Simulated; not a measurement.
## Defect calculation, host GeSe

Method: DFT PBE, scalar-relativistic, plane waves, PAW. Run with 420 eV cutoff, 2×2×2 k-mesh, shifted by half a step, Gaussian smearing of 0.01 eV, collinear spin.

Host crystal, relaxed:

```cif
data_structure
_symmetry_space_group_name_H-M 'P 1'
_symmetry_Int_Tables_number 1
_cell_length_a 11.1941
_cell_length_b 3.8797
_cell_length_c 4.5343
_cell_angle_alpha 90.000
_cell_angle_beta 90.000
_cell_angle_gamma 90.000
_cell_volume 196.92
loop_
_atom_site_label
_atom_site_type_symbol
_atom_site_fract_x
_atom_site_fract_y
_atom_site_fract_z
_atom_site_occupancy
Ge1 Ge 0.12666 0.25000 0.12069 1
Ge2 Ge 0.87334 0.75000 0.87931 1
Ge3 Ge 0.37334 0.75000 0.62069 1
Ge4 Ge 0.62666 0.25000 0.37931 1
Se1 Se 0.85256 0.25000 0.49934 1
Se2 Se 0.14744 0.75000 0.50066 1
Se3 Se 0.64744 0.75000 0.99934 1
Se4 Se 0.35256 0.25000 0.00066 1
```

Supercell of 32 atoms, rows in host cell vectors: 0 2 1; 0 -2 1; 1 0 0. Atoms relax at the host's cell from a start displaced at random by 0.05 Å near the defect, so other minima may exist. The cell is small, so energies carry finite-size errors of tenths of an eV. The host's Kohn–Sham gap is 0.88 eV. Atoms are taken from and returned to the elements' standard states.

The defect is a foreign atom on a Ge site at (0.127, 0.250, 0.121) of the host cell.

```json
{"charge": "0", "E_f at the valence band top (eV)": "1.03", "moment (μB)": "2.00", "largest move (Å)": "0.65", "atoms near the site": "1 Se at 2.32 Å, 2 Se at 2.34 Å"}
```

Which element is it? Judge by the nearest distance in charge 0 and covalent radii.
A. Na
B. Ni
C. Te
D. In
E. Au

B. The nearest neighbour is Se at 2.32 Å, and the summed covalent radii with Se are 2.56 Å for Au, 2.62 Å for In, 2.86 Å for Na, 2.44 Å for Ni, 2.58 Å for Te, so Ni fits best. Bonds can miss such sums by a tenth of an ångström or more.

Run times: 5 of the runs behind this needed 1.4 s to 22 min of wall time each (median 17 s), on 1 to 4 threads of Arm Neoverse V1 (where recorded). Among them: PBE single point, 18 s on 4 threads; PBE relaxation, 22 min on 4 threads. Launch command of the longest: `dft run input.yaml --threads 4 --pin off --max-ram 10240MiB --backend cpu --events-out ev --progress --plain --runs-dir out`. The times give a sense of scale, and aren't a controlled comparison. Some machines were shared with other jobs. The program was a development build.
